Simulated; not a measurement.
Quadrupolar parameters in Cs2WS4

The cell is a Materials Project structure (computed, not necessarily an observed phase).

Space group Pnma (No. 62); a = 10.2241, b = 7.3281, c = 12.9699 Å.

```csv
site,Wyckoff,site symmetry,x,y,z
Cs1,4c,.m.,0.3446,0.2500,0.6039
Cs5,4c,.m.,0.0353,0.2500,0.3281
W,4c,.m.,0.2535,0.2500,0.9236
S13,8d,1,0.8340,0.9933,0.1463
S21,4c,.m.,0.4659,0.2500,0.8962
S25,4c,.m.,0.2883,0.7500,0.5896
```

One atom of each set is listed.

Method: Kohn–Sham DFT, r2SCAN, plane waves and PAW, scalar-relativistic, 500 eV cutoff, Γ-centred 3×4×3 k-points, Fermi–Dirac smearing 0.02 eV.

Conventions: |V_zz| ≥ |V_yy| ≥ |V_xx|, η = (V_xx − V_yy)/V_zz, C_Q = eQV_zz/h.

133Cs: I = 7/2, Q = -3.430 mb; S-33: I = 3/2, Q = -69.40 mb. Quadrupole moments are those of Pyykkö's year-2017 table.

(1) Give the quadrupolar parameters of the distinct sites.

Answers

(1) 

```tsv
site	atoms	first shell	V_xx, V_yy, V_zz (10²¹ V/m²)	η	C_Q (MHz)
Cs1	4	11 S at 3.71–4.51 Å; also 4 W at 4.20–4.46 Å, 3 Cs at 4.77–4.84 Å	0.18, 1.17, -1.35	0.73	0.112
Cs5	4	9 S at 3.48–3.77 Å	1.92, 2.34, -4.27	0.10	0.354
W	4	4 S at 2.19–2.20 Å	-0.007, -1.25, 1.25	0.99	–
S13	8	1 W at 2.19 Å	-0.14, -0.49, 0.63	0.56	-1.05
S21	4	1 W at 2.20 Å	-0.43, -0.56, 0.98	0.13	-1.65
S25	4	1 W at 2.20 Å	-0.44, -0.64, 1.07	0.19	-1.80
```

At S21 and S25 V_zz points along its bond to W (within 6°) in each case. At Cs5 V_zz points along its shortest bond, to S (within 11°).

W has no stable isotope with a ground-state quadrupole moment in the table, so no C_Q is given.

Without spin–orbit coupling the gradients at and beside W can be off by some per cent, at some sites by more. Where η is near 1 the sign of V_zz means little.

The run behind this (28 atoms in its input) needed 3 min of wall time on one thread of Intel Xeon 6975P-C (Granite Rapids). The command was `dft run input.yaml --threads 1 --pin off --max-ram 3072MiB --backend cpu --events-out ev --progress --plain --runs-dir out`. The host was shared, and the program was a development build.
